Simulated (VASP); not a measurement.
# HgSe (F-43m) in VASP: further runs

One crystal, HgSe, is run at these levels: BLYP+D3(BJ), BLYP+D4, PBE; tasks: relaxation of cell and atoms, single point.

Program: VASP 6.6.1. These are calculated values, not measurements. Logs are shortened: lines on timing, memory, paths and dates and some standing lists are left out, and cuts for length are marked.

## 1. The crystal as given

Symmetry: F-43m, No. 216, cubic system. Conventional cell: a = 6.078 Å, b = 6.078 Å, c = 6.078 Å, α = 90.00°, β = 90.00°, γ = 90.00°. Around Hg (site symmetry -43m) lie 4 Se at 2.63 Å. Around Se (site symmetry -43m) lie 4 Hg at 2.63 Å.

## 2. Relaxation of cell and atoms, BLYP+D3(BJ)

Contents of INCAR:

```
PREC     = Accurate       # precision mode
ENCUT    = 600            # plane-wave cutoff, eV
EDIFF    = 1E-6           # SCF threshold, eV
ISMEAR   = -1             # smearing method
SIGMA    = 0.05           # smearing width, eV
LREAL    = F              # projectors in reciprocal space
LASPH    = T              # aspherical terms in the spheres
NELM     = 80             # most SCF steps
ALGO     = Fast           # electronic algorithm
ISIF     = 3              # what is computed and relaxed
LWAVE    = F              # write WAVECAR
LCHARG   = F              # write CHGCAR
GGA      = B5             # functional
ALDAX    = 1.0          
AGGAX    = 1.0          
AGGAC    = 1.0          
ALDAC    = 0.0          
IVDW     = 12             # dispersion correction
VDW_S6   = 1.0          
VDW_S8   = 2.6996       
VDW_A1   = 0.4298       
VDW_A2   = 4.2359       
IBRION   = 2              # ionic algorithm
NSW      = 60             # ionic steps
EDIFFG   = -0.02          # ionic threshold
```

Contents of KPOINTS:

```
Automatic mesh
0
Gamma
  8 8 8
```

Contents of POSCAR:

```
HgSe
1.0
    0.0000000000      3.0390000000      3.0390000000
    3.0390000000      0.0000000000      3.0390000000
    3.0390000000      3.0390000000      0.0000000000
Hg Se
1 1
Direct
    0.0000000000      0.0000000000      0.0000000000
    0.7500000000      0.7500000000      0.7500000000
```

Potentials or basis: VASP PAW PBE potentials, release 64 (Hg, Se).

The run is started by

```bash
cat potpaw_PBE.64/Hg/POTCAR potpaw_PBE.64/Se/POTCAR > POTCAR
mpirun -np 1 vasp_std > vasp.out
```

OUTCAR:

```text
PREC = Accurate
   ENCUT = 600
   EDIFF = 1E-6
   ISMEAR = -1
   LREAL = F
   LASPH = T
   NELM = 80
   ISIF = 3
   GGA = B5
   IVDW = 12
   IBRION = 2
   NSW = 60
   EDIFFG = -0.02
 IVDW          = 12

 ion  position               nearest neighbor table
   1  0.000  0.000  0.000-   2 2.63   2 2.63   2 2.63   2 2.63
   2  0.750  0.750  0.750-   1 2.63   1 2.63   1 2.63   1 2.63

  LATTYP: Found a face centered cubic cell.
 ALAT       =     6.0780000000

  Lattice vectors:

 A1 = (   0.0000000000,   3.0390000000,   3.0390000000)
 A2 = (   3.0390000000,   0.0000000000,   3.0390000000)
 A3 = (   3.0390000000,   3.0390000000,   0.0000000000)

Analysis of symmetry for initial positions (statically):
=====================================================================
 Subroutine PRICEL returns:
 Original cell was already a primitive cell.

 Routine SETGRP: Setting up the symmetry group for a
 face centered cubic supercell.

 Subroutine GETGRP returns: Found 24 space group operations
 (whereof 24 operations were pure point group operations)
 out of a pool of 48 trial point group operations.

The static configuration has the point symmetry T_d .

Analysis of symmetry for dynamics (positions and initial velocities):
=====================================================================
 Subroutine PRICEL returns:
 Original cell was already a primitive cell.

 Routine SETGRP: Setting up the symmetry group for a
 face centered cubic supercell.

 Subroutine GETGRP returns: Found 24 space group operations
 (whereof 24 operations were pure point group operations)
 out of a pool of 48 trial point group operations.

The dynamic configuration has the point symmetry T_d .

 Subroutine INISYM returns: Found 24 space group operations
 (whereof 24 operations are pure point group operations),
 and found     1 'primitive' translations

----------------------------------------------------------------------------------------

                                     Primitive cell

  volume of cell :      56.1335

  direct lattice vectors                    reciprocal lattice vectors
     0.000000000  3.039000000  3.039000000    -0.164527805  0.164527805  0.164527805
     3.039000000  0.000000000  3.039000000     0.164527805 -0.164527805  0.164527805
     3.039000000  3.039000000  0.000000000     0.164527805  0.164527805 -0.164527805

  length of vectors
     4.297795016  4.297795016  4.297795016     0.284970518  0.284970518  0.284970518

  position of ions in fractional coordinates (direct lattice)
     0.000000000  0.000000000  0.000000000
     0.750000000  0.750000000  0.750000000

  ion indices of the primitive-cell ions
   primitive index   ion index
                 1           1
                 2           2

----------------------------------------------------------------------------------------

 KPOINTS: Automatic mesh

Automatic generation of k-mesh.
 Grid dimensions read from file:
 generate k-points for:    8    8    8

 Generating k-lattice:

  Cartesian coordinates                     Fractional coordinates (reciprocal lattice)
    -0.020565976  0.020565976  0.020565976     0.125000000  0.000000000  0.000000000
     0.020565976 -0.020565976  0.020565976     0.000000000  0.125000000  0.000000000
     0.020565976  0.020565976 -0.020565976     0.000000000  0.000000000  0.125000000

  Length of vectors
     0.035621315  0.035621315  0.035621315

  Shift w.r.t. Gamma in fractional coordinates (k-lattice)
     0.000000000  0.000000000  0.000000000

 Subroutine IBZKPT returns following result:
 ===========================================

 Found     29 irreducible k-points:

 Following reciprocal coordinates:
            Coordinates               Weight
  0.000000  0.000000  0.000000      1.000000
  0.125000  0.000000  0.000000      8.000000
  0.250000  0.000000  0.000000      8.000000
  0.375000  0.000000  0.000000      8.000000
  0.500000  0.000000  0.000000      4.000000
  0.125000  0.125000  0.000000      6.000000
[... 16 lines left out ...]
  0.500000  0.250000  0.125000     48.000000
 -0.375000  0.250000  0.125000     24.000000
 [... further k-points ...]
   k-points           NKPTS =     29   k-points in BZ     NKDIM =     29   number of bands    NBANDS=     13
   number of dos      NEDOS =    301   number of ions     NIONS =      2
   total plane-waves  NPLWV =  46656
   dimension x,y,z NGX =    36 NGY =   36 NGZ =   36
   dimension x,y,z NGXF=    72 NGYF=   72 NGZF=   72
   ions per type =               1   1
   NGX,Y,Z   is equivalent  to a cutoff of  13.93, 13.93, 13.93 a.u.
   NGXF,Y,Z  is equivalent  to a cutoff of  27.85, 27.85, 27.85 a.u.
 SYSTEM =  unknown system
   PREC   = accura    normal or accurate (medium, high low for compatibility)
   ISTART =      0    job   : 0-new  1-cont  2-samecut
   ICHARG =      2    charge: 1-file 2-atom 10-const
   ISPIN  =      1    spin polarized calculation?
   LNONCOLLINEAR =      F non collinear calculations
   LSORBIT =      F    spin-orbit coupling
   LASPH  =      T    aspherical Exc in radial PAW
   ENCUT  =  600.0 eV  44.10 Ry    6.64 a.u.   8.58  8.58  8.58*2*pi/ulx,y,z
   NELM   =     80;   NELMIN=  2; NELMDL= -5     # of ELM steps
   EDIFF  = 0.1E-05   stopping-criterion for ELM
   LREAL  =      F    real-space projection
   EDIFFG = -.2E-01   stopping-criterion for IOM
   NSW    =     60    number of steps for IOM
   IBRION =      2    ionic relax: 0-MD 1-quasi-New 2-CG
   NFREE  =      1    steps in history (QN), initial steepest desc. (CG)
   ISIF   =      3    stress and relaxation
   ISYM   =      2    0-nonsym 1-usesym 2-fastsym
   POTIM  = 0.5000    time-step for ionic-motion
   TEBEG  =    0.0;   TEEND  =   0.0 temperature during run
   PSTRESS=    0.0 pullay stress
   NELECT =      18.0000    total number of electrons
   NUPDOWN=      -1.0000    fix difference up-down
   EMIN   =  10.00;   EMAX   =-10.00  energy-range for DOS
   EFERMI =   0.00;   METHOD = LEGACY
   ISMEAR =    -1;   SIGMA  =   0.05  broadening in eV -4-tet -1-fermi 0-gaus
   EFERMI_NEDOS =   21; number of points for ismear=-14 and -15
   IALGO  =     68    algorithm
   IMIX   =      4    mixing-type and parameters
     AMIX     =   0.40;   BMIX     =  1.00
     AMIX_MAG =   1.60;   BMIX_MAG =  1.00
  volume/ion in A,a.u.               =      28.07       189.40
  Fermi-wavevector in a.u.,A,eV,Ry     =   1.120534  2.117502 17.083421  1.255596
  Thomas-Fermi vector in A             =   2.257181
   LORBIT       =      0    0 simple, 1 ext, 2 COOP (PROOUT), +10 PAW based schemes
   GGA     = B5    functional components
   LHFCALC =     F    Hartree Fock is set to
   AEXX    =    0.0000 exact exchange contribution
   IVDW    =    12    specifies the selected vdW correction
   LEPSILON=     F    determine dielectric tensor
   LRPA    =     F    only Hartree local field effects (RPA)
 conjugate gradient relaxation of ions
 non-spin polarized calculation
 RMM-DIIS sequential band-by-band and
  energy-cutoff  :      600.00
  volume of cell :       56.13
 maximum number of plane-waves:      1895
 NGX is ok and might be reduce to    36
   NGX = 17   NGY = 17   NGZ = 17

--------------------------------------- Ionic step        1  -------------------------------------------

 number of electron      17.9999998 magnetization

 Free energy of the ion-electron system (eV)
  ---------------------------------------------------
  ext. energy  EPLUGINS =         0.00000000
  ---------------------------------------------------
  free energy    TOTEN  =        -2.94507873 eV

  energy without entropy =       -2.94447485  energy(sigma->0) =       -2.94477679

------------------------ aborting loop because EDIFF is reached ----------------------------------------

 Edisp (eV)   -1.51364

 E8    (eV) :    -1.1079

  FORCE on cell =-STRESS in cart. coord.  units (eV):
  Direction    XX          YY          ZZ          XY          YZ          ZX
  --------------------------------------------------------------------------------------
  -------------------------------------------------------------------------------------
  Total       1.35139     1.35139     1.35139    -0.00000    -0.00000     0.00000
  in kB      38.57183    38.57183    38.57183    -0.00000    -0.00000     0.00000
  external pressure =       38.57 kB  Pullay stress =        0.00 kB
[... 61 lines left out ...]
  energy  without entropy=       -4.4973327732  energy(sigma->0) =       -4.49767557

--------------------------------------- Ionic step        3  -------------------------------------------

 number of electron      18.0000002 magnetization

 Free energy of the ion-electron system (eV)
  ---------------------------------------------------
  ext. energy  EPLUGINS =         0.00000000
  ---------------------------------------------------
  free energy    TOTEN  =        -3.11096127 eV

  energy without entropy =       -3.11029830  energy(sigma->0) =       -3.11062979

 E-fermi :   1.5893     XC(G=0):  -8.2681

 val. band max:        1.5258093744   @ k =   0.0000   0.0000   0.0000
 cond. band min:       2.0684287513   @ k =   0.1250   0.0000   0.0000
 fundamental gap:      0.5426193769
 Fermi energy:         1.5892633848

 k-point     1 :       0.0000    0.0000    0.0000
  band No.  band energies     occupation
      1     -11.5073      2.00000
      2      -5.2772      2.00000
      3      -5.2772      2.00000
      4      -5.2772      2.00000
      5      -4.6497      2.00000
      6      -4.6497      2.00000
      7       0.4447      2.00000
      8       1.5258      1.56117
      9       1.5258      1.56117
     10       1.5258      1.56117
     11       7.1145      0.00000
     12       7.1145      0.00000
     13       7.1145      0.00000
[... 353 lines left out ...]
 k-point    24 :      -0.3750    0.2500    0.1250
  band No.  band energies     occupation
      1     -11.0425      2.00000
      2      -5.0806      2.00000
      3      -5.0361      2.00000
      4      -4.6873      2.00000
      5      -4.6310      2.00000
      6      -4.3101      2.00000
      7      -3.3512      2.00000
      8      -0.5619      2.00000
      9       0.2166      2.00000
     10       4.0219      0.00000
     11       6.9639      0.00000
     12       7.7883      0.00000
     13       9.1994      0.00000

 [... further k-points ...]

------------------------ aborting loop because EDIFF is reached ----------------------------------------

 Edisp (eV)   -1.39313

 E8    (eV) :    -1.0176

  FORCE on cell =-STRESS in cart. coord.  units (eV):
  Direction    XX          YY          ZZ          XY          YZ          ZX
  --------------------------------------------------------------------------------------
  -------------------------------------------------------------------------------------
  Total      -0.00667    -0.00667    -0.00667     0.00000     0.00000    -0.00000
  in kB      -0.17761    -0.17761    -0.17761     0.00000     0.00000    -0.00000
  external pressure =       -0.18 kB  Pullay stress =        0.00 kB
[... 17 lines left out ...]
  FREE ENERGIE OF THE ION-ELECTRON SYSTEM (eV)
  ---------------------------------------------------
  free  energy   TOTEN  =        -4.5040876157 eV

  energy  without entropy=       -4.5034246470  energy(sigma->0) =       -4.50375613

 reached required accuracy - stopping structural energy minimisation
```

Run time: 89 s. Hardware: 1 thread of Intel Xeon Platinum 8488C (Sapphire Rapids), shared host; peak memory 0.23 GiB.

Results:

| Quantity | Value |
| --- | --- |
| Free energy | -4.5041 eV |
| Relaxed volume | 30.08 Å³/atom |
| Relaxed cell | a = 4.398 Å, b = 4.398 Å, c = 4.398 Å, α = 60.00°, β = 60.00°, γ = 60.00° |
| Space group after relaxing (to 0.05 Å) | F-43m (No. 216) |
| Energy gained by relaxing | 22.7 meV/atom |
| Ionic steps | 3 |
| Pressure after relaxing | 0.0 GPa |
| Band gap on the k mesh | none (metal or under the smearing width) |
| Dispersion energy per atom | -0.697 eV |

Step by step:
| step | energy change (eV) | largest force (eV/Å) | pressure (GPa) | volume (Å³) |
| --- | --- | --- | --- | --- |
| 1 | 0.0000 | 0.0000 | 3.86 | 56.13 |
| 2 | -0.0393 | 0.0000 | -1.19 | 61.80 |
| 3 | -0.0454 | 0.0000 | -0.02 | 60.16 |

Final structure:
```
Hg Se
1.0
     0.00000    3.10999    3.10999
     3.10999    0.00000    3.10999
     3.10999    3.10999    0.00000
Hg Se
1 1
Direct
  0.00000 0.00000 0.00000
  0.75000 0.75000 0.75000
```

Caveat: the PAW data sets were made with another functional, which shifts forces and pressure a little; pairwise dispersion overbinds metals, which lowers pressure and volume.

(Part 1 of 3 ends here.)
